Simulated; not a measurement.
A sound run on GdTlSe2 (R-3m), volume scaled by 0.72, no spin polarisation (DFT, PBE, all-electron LAPW, scalar-relativistic):

```yaml
crystal:
  lattice:
    - [1.8891626496, 1.0907085643, 6.924027351]
    - [-1.8891626496, 1.0907085643, 6.924027351]
    - [0.0, -2.1814171285, 6.924027351]
  atoms:
    - { symbol: Gd, position: [0.5, 0.5, 0.5] }
    - { symbol: Tl, position: [0.0, 0.0, 0.0] }
    - { symbol: Se, position: [0.76467572, 0.76467572, 0.76467572] }
    - { symbol: Se, position: [0.23532428, 0.23532428, 0.23532428] }
kpoints:
  mp_grid: { grid: [7, 7, 7] }
scf:
  occupations: { method: fermi_dirac, width: 0.05 }
hamiltonian:
  xc: pbe
  pseudopotentials: { kind: all_electron, lapw: { basis_error: 0.001 } }
output:
  forces: true
  stress: true
  eigenvalues: false
```

It converged in 26 iterations. The run has no spin polarisation. Pressure 25.98 GPa.

The input is then changed, output keys apart:

```diff
+  convergence: { dr2_threshold: 1.0e-11 }
```

Q: What does the program do with it?

A: Self-consistency was reached. Free energy -989716.6940 eV against -989716.6940 eV, cell moment 0.00 μB, pressure 25.98 GPa. The change did no harm here: the energy is that of the sound run to 1 meV per atom.
```
settings of this run that can trade accuracy for cost: output.eigenvalues: false. Do not mix this run's numbers with those of runs without the same settings; the input reference describes each key
LAPW: plane waves up to 8.841 Å⁻¹, error target 1.0e-3 eV per atom; small_component_spin mean_spin; Se in spheres of 1.226 Å, 24 of its electrons in bands, Dirac shells []; Gd in spheres of 1.380 Å, 36 of its electrons in bands, Dirac shells []; Tl in spheres of 1.380 Å, 45 of its electrons in bands, Dirac shells [] (how accurate: hamiltonian.pseudopotentials.lapw.basis_error, Limitations)
Engine: dft
Pseudopotentials: kind: all_electron
Pseudopotential: Gd, LAPW, valence charge 36, lapw/all_electron/scalar/gaussian/Gd, Koelling and Harmon's equation, gaussian nucleus
Pseudopotential: Tl, LAPW, valence charge 45, lapw/all_electron/scalar/gaussian/Tl, Koelling and Harmon's equation, gaussian nucleus
Pseudopotential: Se, LAPW, valence charge 24, lapw/all_electron/scalar/gaussian/Se, Koelling and Harmon's equation, gaussian nucleus
Functional definition: PBE
  parameter kappa = 0.804
  parameter beta = 0.06672455060314922
  exchange = pbe_x(kappa = kappa, mu = beta*pi^2/3)
  correlation = pbe_c(beta = beta)
Crystal: 4 atoms, lattice volume = 85.603 Å³
Basis set: ecut = 297.82342243591904 eV, 1003 PW (Γ), FFT grids on a1−a3, a2−a3, a3, exchange–correlation at level 2
Bands: 78, of which v1, the nominal top of the filled ones, is band 65 counted from 1 (64 counted from 0)
Symmetry: 12 space group operations
Space group: R-3m (ITA 166), of the structure as read, at distance tolerance 4.4e-5 Å
k-points: 44 of 343
Non-local potential: Gd, projectors of the file, none
Non-local potential: Tl, projectors of the file, none
[...]
  E_xc         = -21956.180228
  E_electrostatic = -2069098.166471  (all electrons and nuclei)
  E_smearing   = -0.240902  (= −TS)
  E_closure    = 0.000000  (closes the sum)
  E_atoms      = -989697.524687  (free atoms, spherical and without spin; not in F)
  Σ components = -989716.694043   (vs F -989716.694043, Δ=0.00e0)
  Basis errors (estimates in eV, not in F): energy 4.0e-4 per atom: plane waves 3.4e-4 (1.9e-4 summed), levels above the bands 2.9e-75, relativity 4.5e-8, radial functions 6.6e-5, core shells 1.3e-8; eigenvalues (radial functions only) 8.7e-6; not estimated: angular momenta, meshes, grids; target (lapw.basis_error) 1.0e-3; muffin-tin radii Se 1.226 Å, Gd 1.380 Å, Tl 1.380 Å
--- Forces (eV/Å), atoms counted from 1 ---
  atom   1  Gd     0.00000000     0.00000000     0.00000000
  atom   2  Tl     0.00000000     0.00000000     0.00000000
  atom   3  Se     0.00000000    -0.00000000    -1.35909814
  atom   4  Se     0.00000000     0.00000000     1.35909814
  max |Σ_I F_I| component: 4.44e-16 eV/Å
--- Stress (GPa, compression-positive) ---
       25.590929       0.000000       0.000000
        0.000000      25.590929       0.000000
        0.000000       0.000000      26.770641
  P = ⅓ Tr σ = 25.9842 GPa (259.842 kbar)
settings of this run that can trade accuracy for cost: output.eigenvalues: false. Do not mix this run's numbers with those of runs without the same settings; the input reference describes each key
```

Run times: of two timed runs behind this (inputs of 4 atoms), the shorter took 1.7 min of wall time and the longer 2.1 min, on 2 threads of Arm Neoverse V1. Launch command: `dft run input.yaml --threads 2 --pin off --max-ram 6144MiB --backend cpu --events-out ev --progress --plain --runs-dir out`. The hosts were shared, so the times are rough. The program was a development build.
